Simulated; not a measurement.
**CsH: one input, then a changed one**

Structure from Materials Project entry mp-632319 (possibly hypothetical), not relaxed further.

First run: DFT, r2SCAN, all-electron LAPW, non-relativistic.

Command: `dft run input.yaml --threads 1 --pin off --max-ram 2048MiB --backend cpu --events-out ev --progress --plain --runs-dir out` The run took 7.3 s on 1 thread of Arm Neoverse V1, on a shared host, peak memory 0.28 GiB.

```yaml
crystal:
  lattice:
    - [3.81840854, 0.0, 0.0]
    - [0.0, 3.81840854, 0.0]
    - [0.0, 0.0, 3.81840854]
  atoms:
    - { symbol: Cs, position: [0.0, 0.0, 0.0] }
    - { symbol: H, position: [0.5, 0.5, 0.5] }
kpoints:
  mp_grid: { grid: [8, 8, 8] }
  band_path:
    path:
      - [0.0, 0.0, 0.0]
      - [0.0, 0.5, 0.0]
      - [0.5, 0.5, 0.0]
      - [0.0, 0.0, 0.0]
      - [0.5, 0.5, 0.5]
      - [0.0, 0.5, 0.0]
      - [0.5, 0.5, 0.5]
      - [0.5, 0.5, 0.0]
    npoints: 5
scf:
  occupations: { method: fermi_dirac, width: 0.01 }
hamiltonian:
  xc: r2scan
  pseudopotentials:
    kind: all_electron
    lapw: { basis_error: 0.0005 }
    relativity: none
output:
  forces: true
  stress: true
  eigenvalues: true
```

Result: converged; pressure 0.08 GPa; gap on the k mesh 2.95 eV; 8 SCF iterations.

Spin–orbit coupling is left out, though it moves levels of the heavy atoms by tenths of an eV or more.

A second input differs as follows:

```diff
@@ -21,5 +21,6 @@
     npoints: 5
 scf:
-  occupations: { method: fermi_dirac, width: 0.01 }
+  occupations: { method: methfessel_paxton, width: 5.0 }
+  max_iter: 60
 hamiltonian:
   xc: r2scan
```

Task: What is wrong with it, and what does the program do?

Result: The fault is a smearing of electronvolts. The run converged; energy at zero smearing +400.0 meV/atom from the first run; pressure -1.81 GPa; gap on the k mesh 3.36 eV; 7 SCF iterations. Such numbers aren't properties of the crystal. The log ends:
```
  P = ⅓ Tr σ = -1.8077 GPa (-18.077 kbar)
--- Band table (eV; the first three rows and the last of 35) ---
  k-point 0: bands = ["-196.4104", "-148.8470", "-148.8470", "-148.8470", "-66.8367", "-66.8367", "-66.8358", "-66.8358", "-66.8358", "-13.7674", "-1.4091", "-1.4091", "-1.4091", "4.6316", "10.0851", "10.0851", "14.8587", "16.1179", "16.1179", "16.1179", "16.8627", "16.8627", "16.8627", "18.4744", "18.4744", "18.4744", "20.0880", "22.0146", "22.0146", "22.0146", "22.4933", "22.4933", "27.7225", "27.7225", "27.7225", "30.7747", "31.3792", "31.3792"]
  k-point 1: bands = ["-196.4104", "-148.8470", "-148.8470", "-148.8470", "-66.8367", "-66.8366", "-66.8358", "-66.8358", "-66.8358", "-13.7359", "-1.6890", "-1.3857", "-1.3857", "4.8363", "10.1750", "10.4276", "14.3151", "15.0575", "15.0575", "16.1701", "17.3345", "17.6417", "17.6417", "17.9676", "18.8623", "18.8623", "20.0169", "21.6971", "22.1131", "22.1131", "22.6572", "23.3406", "27.8720", "27.8720", "28.4022", "29.3544", "29.4459", "29.4459"]
  k-point 2: bands = ["-196.4104", "-148.8470", "-148.8470", "-148.8470", "-66.8367", "-66.8365", "-66.8359", "-66.8359", "-66.8358", "-13.6581", "-2.2889", "-1.3282", "-1.3282", "5.3017", "10.4153", "10.7985", "13.8986", "13.8986", "14.2099", "16.3052", "16.9478", "17.9419", "18.1070", "18.1070", "19.7347", "19.7347", "19.8348", "21.1722", "22.4426", "22.4426", "22.8757", "24.9048", "27.0779", "27.0779", "28.0422", "29.2864", "29.2864", "30.1047"]
  k-point 34: bands = ["-196.4104", "-148.8470", "-148.8470", "-148.8470", "-66.8362", "-66.8362", "-66.8360", "-66.8360", "-66.8360", "-13.1265", "-2.4424", "-2.4424", "-2.4424", "6.1464", "9.5045", "9.5045", "9.5045", "18.2191", "18.2191", "18.2191", "18.3894", "18.3894", "19.4855", "20.0838", "20.0838", "20.0838", "21.2883", "21.2883", "21.2883", "23.2707", "23.2707", "23.2707", "26.9098", "27.5423", "31.6363", "31.6363", "31.6363", "32.3354"]
```
